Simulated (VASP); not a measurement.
# Find the fault: BeTe, G0W0 on PBE

BeTe, F-43m (no. 216), 2 atoms in the cell. PBE, GW; PAW potentials Te_GW, Be_GW (PBE set).

The run ends normally, but its results are wrong: quasiparticle gap at the zone centre 4.73 in place of 4.47 eV; correction of the gap between the band edges on the mesh 0.94 in place of 0.74 eV.

The input:

INCAR.step1:
```
PREC = Accurate
ENCUT = 300
ISMEAR = 0
SIGMA = 0.05
LASPH = True
LREAL = False
GGA = PE
ALGO = Normal
EDIFF = 1E-8
NELM = 150
LWAVE = True
LCHARG = False
KPAR = 4
```

INCAR.step2, as INCAR.step1 but for:
```
- ALGO = Normal
- NELM = 150
+ ALGO = Exact
+ NELM = 1
+ ISTART = 1
+ NBANDS = 148
+ LOPTICS = True
```

INCAR.step3:
```
PREC = Accurate
ENCUT = 300
ISMEAR = 0
SIGMA = 0.05
LASPH = True
LREAL = False
GGA = PE
ALGO = EVGW0
NBANDS = 148
NBANDSGW = 8
ENCUTGW = 100
NOMEGA = 3
PRECFOCK = Normal
ISTART = 1
LWAVE = False
LCHARG = False
NELMGW = 1
KPAR = 4
```

KPOINTS:
```
k-points
0
Gamma
  3 3 3
```

POSCAR:
```
BeTe
1.0
    0.0000000000      2.7700000000      2.7700000000
    2.7700000000      0.0000000000      2.7700000000
    2.7700000000      2.7700000000      0.0000000000
Te Be
1 1
Direct
    0.7500000000      0.7500000000      0.7500000000
    0.0000000000      0.0000000000      0.0000000000
```

Commands (each step's output is kept before the next begins):
```
cat potpaw_PBE.64/Te_GW/POTCAR potpaw_PBE.64/Be_GW/POTCAR > POTCAR
cp INCAR.step1 INCAR
mpirun -np 4 vasp_std > vasp.out
cp INCAR.step2 INCAR
mpirun -np 4 vasp_std > vasp.out
cp INCAR.step3 INCAR
mpirun -np 4 vasp_std > vasp.out
```

## Answer

Cause: far too few frequencies.

Frequency points: 3 becomes 48.

Changes that mend it:
```
(step 3)
- NOMEGA = 3
+ NOMEGA = 48
```

The working inputs serve as the yardstick here. Their own meshes and cutoffs needn't be converged.

Run times: 3 timed runs behind this (inputs of 2 atoms) needed 26 s to 18 min of wall time each, on 4 MPI ranks of Intel Xeon Platinum 8259CL (Skylake/Cascade Lake). For example: PBE relaxation, 18 min. The hosts were shared, so the times are rough.
